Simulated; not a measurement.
# YbCu4Ag: Cu vacancy

All numbers are calculated (PBE, no spin polarisation, no spin-orbit coupling; PAW set soft_2, 420 eV, k-mesh 3×3×3), not measured.

The relaxed host crystal (no gap at this level of theory):

```
Ag Cu Yb
1.0
     0.00000    3.58223    3.58223
     3.58223    0.00000    3.58223
     3.58223    3.58223    0.00000
Ag Cu Yb
1 4 1
Direct
  0.25000 0.25000 0.25000
  0.62427 0.12720 0.62427
  0.62427 0.62427 0.12720
  0.62427 0.62427 0.62427
  0.12720 0.62427 0.62427
  0.00000 0.00000 0.00000
```

Supercell of 24 atoms, rows of the matrix [[1,-1,1],[1,1,-1],[-1,1,1]] times the cell vectors; Cu vacancy at (0.624, 0.127, 0.624) in fractions of the cell above. Atoms are relaxed at the host's cell.

Distances from the empty Cu site (Å), by shell of the perfect crystal:

```csv
shell,perfect crystal,"relaxed, charge 0"
6 Cu,2.53 (2.52 to 2.55),2.54 (2.52 to 2.55)
3 Ag,2.97,2.99
3 Yb,2.97,2.91
```

```tsv
charge	gap of the cell on the mesh (eV)
0	0.00
```

Formation energy of the neutral defect: 0.84 eV, taking atoms from and to the elements' standard states (no corrections for gases), so it belongs to those chemical potentials alone.

Relaxed cell at charge 0:

```
YbCu4Ag V_Cu charge 0
1.0
     0.0000    7.1645    0.0000
     0.0000    0.0000    7.1645
     7.1645    0.0000    0.0000
Ag Cu Yb
4 15 4
Direct
  0.2466 0.2495 0.2495
  0.7505 0.2495 0.7534
  0.2503 0.7497 0.7497
  0.7505 0.7534 0.2495
  0.1259 0.3769 0.8741
  0.6231 0.8741 0.8741
  0.1259 0.8741 0.3769
  0.3759 0.6241 0.3796
  0.8746 0.6230 0.8756
  0.3770 0.1254 0.8756
  0.8768 0.1232 0.3722
  0.6204 0.6241 0.6241
  0.1244 0.6230 0.1254
  0.6278 0.1232 0.1232
  0.1244 0.1254 0.6230
  0.3759 0.3796 0.6241
  0.8768 0.3722 0.1232
  0.3770 0.8756 0.1254
  0.8746 0.8756 0.6230
  0.5017 0.4983 0.0075
  0.9925 0.4983 0.4983
  0.5017 0.0075 0.4983
  0.0016 0.9984 0.9984
```

Caveats: 4f shell without a U, which puts 4f levels too near the Fermi level; small supercell, so energies and levels can be off by tenths of an eV; the atoms kept the symmetry of the start, so a distorted state could lie lower.

Removing a Cu atom barely disturbs the surrounding framework. The neighbouring Cu shell stays almost in place and Ag moves slightly outward, while Yb shows the clearest response, moving inward from 2.97 to 2.91 Å. This pattern suggests a size effect typical of Laves-derived structures: the large Yb atom moves into the space left by Cu, while the remaining Cu–Cu bonds hold the network together. Metallic screening also helps to keep the perturbation local, and the vacancy is better seen as a scattering centre than as a donor or acceptor with distinct charge states.

The formation energy of 0.84 eV refers to equilibrium with elemental Cu, the Cu-rich limit. Cu-poor conditions would lower the cost, so the value doesn't rule out appreciable Cu deficiency in samples grown away from that limit. YbCu4Ag is known as a Kondo-lattice compound with Yb close to trivalent, and whether a vacancy shifts the valence or Kondo scale of the adjacent Yb atoms remains open.

Wall times, where recorded: PBE single point (24 atoms), 13 s; PBE cell relaxation (6 atoms), 16 s; PBE relaxation (23 atoms), 77 s. They ran on 8 threads of Arm Neoverse V2. Launch command: `dft run input.yaml --threads 8 --pin off --max-ram 14336MiB --backend cpu --events-out ev --progress --plain --runs-dir out`. Each time covers all that its run computed. The machines were shared with other jobs. The program was a development build.
